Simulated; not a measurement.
Crystal: BaFeO3.

```xyz
5
Lattice="4.0200 0.0000 0.0000 0.0000 4.0200 0.0000 0.0000 0.0000 4.0200" Properties=species:S:1:pos:R:3 pbc="T T T"
Ba    0.0000    0.0000    0.0000
Fe    2.0100    2.0100    2.0100
O     2.0100    0.0000    2.0100
O     0.0000    2.0100    2.0100
O     2.0100    2.0100    0.0000
```

| Item | Value |
| --- | --- |
| Program | unnamed code |
| Task | relaxation of cell and atoms |
| Functional | LDA |
| Potentials or basis | built-in PAW |
| Cutoff | 420 eV (not typed: the program's choice for these potentials) |
| k mesh | 7 × 7 × 7 |
| Occupations | fermi-dirac, width 0.05 eV |
| Spin | collinear spin, ferromagnetic start |
| Starting moments | [0.0, 3.0, 0.0, 0.0, 0.0] μB |

At the start: volume 12.99 Å³/atom.

Q: Where does the relaxation end?

A: It ends after 8 steps and the volume is 11.27 Å³/atom (-13.2 %); space group Pm-3m (No. 221, to 0.05 Å); moment 3.21 μB per cell.

The path:
```csv
step,energy change (eV),largest force (eV/Å),volume (Å³)
1,0.0000,0.0000,64.96
2,-0.5082,0.0000,58.01
3,-0.5353,0.0000,56.18
4,-0.5346,0.0000,56.59
5,-0.5347,0.0000,56.58
6,-0.5116,0.0000,56.58
7,-0.5133,0.0000,56.36
8,-0.5127,0.0000,56.36
```

Final structure:
```
Ba Fe O
1.0
     3.83409    0.00000    0.00000
     0.00000    3.83409    0.00000
     0.00000    0.00000    3.83409
Ba Fe O
1 1 3
Direct
  0.00000 0.00000 0.00000
  0.50000 0.50000 0.50000
  0.50000 0.00000 0.50000
  0.00000 0.50000 0.50000
  0.50000 0.50000 0.00000
```

Caveat: the plane-wave basis is chosen anew once the cell has moved, so the energies of steps on either side of that aren't comparable; the pressure holds a Pulay correction of +0.9 GPa for the finite cutoff; a cell with one magnetic atom can't hold antiferromagnetic order, which such compounds often take; the PAW data sets come from PBE, with cores solved anew for the run's functional, which leaves a small shift of forces and pressure.

Timing: the LDA cell relaxation behind this (5 atoms in its input) took 15 s of wall time on 2 threads of Intel Xeon 6975P-C (Granite Rapids), with a peak memory of 0.45 GiB. The command was `dft run input.yaml --threads 2 --pin off --max-ram 5632MiB --backend cpu --events-out ev --progress --plain --runs-dir out`. The host was shared, and the program was a development build.
